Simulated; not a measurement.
The calculation used DFT PBE, scalar-relativistic, plane waves, PAW. All cells share a 420 eV cutoff and Γ-centred k meshes spaced at most about 0.3 Å⁻¹ (about 0.25 or finer for metals, 2π included). No spin polarisation.

Temperature and zero-point effects are left out.

Two relaxed structures of TiS₃:

A.

```xyz
8
Lattice="5.0317 0.0000 0.0000 0.0000 3.4188 0.0000 -1.0365 0.0000 9.6537" Properties=species:S:1:pos:R:3 pbc="T T T"
Ti    0.7404    2.5641    6.1660
Ti    3.2548    0.8547    3.4877
S     4.2832    2.5641    1.9883
S    -0.2880    0.8547    7.6655
S     0.7399    0.8547    4.3875
S     3.2553    2.5641    5.2662
S     1.7640    0.8547    7.6722
S     2.2312    2.5641    1.9815
```

B.

```xyz
8
Lattice="5.4314 0.0000 0.0000 -2.7157 4.7037 0.0000 0.0000 0.0000 6.2583" Properties=species:S:1:pos:R:3 pbc="T T T"
Ti    0.0000    0.0000    0.0000
Ti    0.0000    0.0000    3.1292
S    -0.9191    1.5919    1.5646
S     3.5932    0.0000    4.6938
S    -1.7966    3.1118    4.6938
S     1.8382    0.0000    1.5646
S     1.7966    3.1118    1.5646
S     0.9191    1.5919    4.6938
```

**Question.** Which would you expect to be lower, and how large is the difference?

**Answer.** A is lower, by 0.50 eV/atom. A has space group P2_1/m (No. 11), 20.8 Å³/atom and a gap of 0.25 eV on its mesh; B has space group P6_3/mcm (No. 193), 20.0 Å³/atom and no gap. Counting S atoms around Ti (those within 1.25 times the shortest such distance or 1.15 times the sum of covalent radii), A has Ti 8 and B has Ti 6. A holds S–S pairs (shortest 2.05 Å); in B the shortest S–S distance is 3.11 Å. In A, Ti has 6 S at 2.47–2.50 Å and 2 S at 2.67 Å; S on its first site is surrounded by 1 S at 2.05 Å and 2 Ti at 2.50 Å; S on its second site is surrounded by 2 Ti at 2.47 Å and 2 Ti at 2.67 Å; 1 more site not described. In B, Ti has 6 S at 2.41 Å; S has 2 Ti at 2.41 Å. Origin: A, reached from a measured cell (COD), among other starts; B, invented.

Weakly bound directions are ill-defined at this level, which has no dispersion term (P2_1/m, P6_3/mcm), and this can change margins and order among such cells. Kohn–Sham gaps at this level usually fall short of measured ones. Cells relaxed within their symmetry can be saddle points.
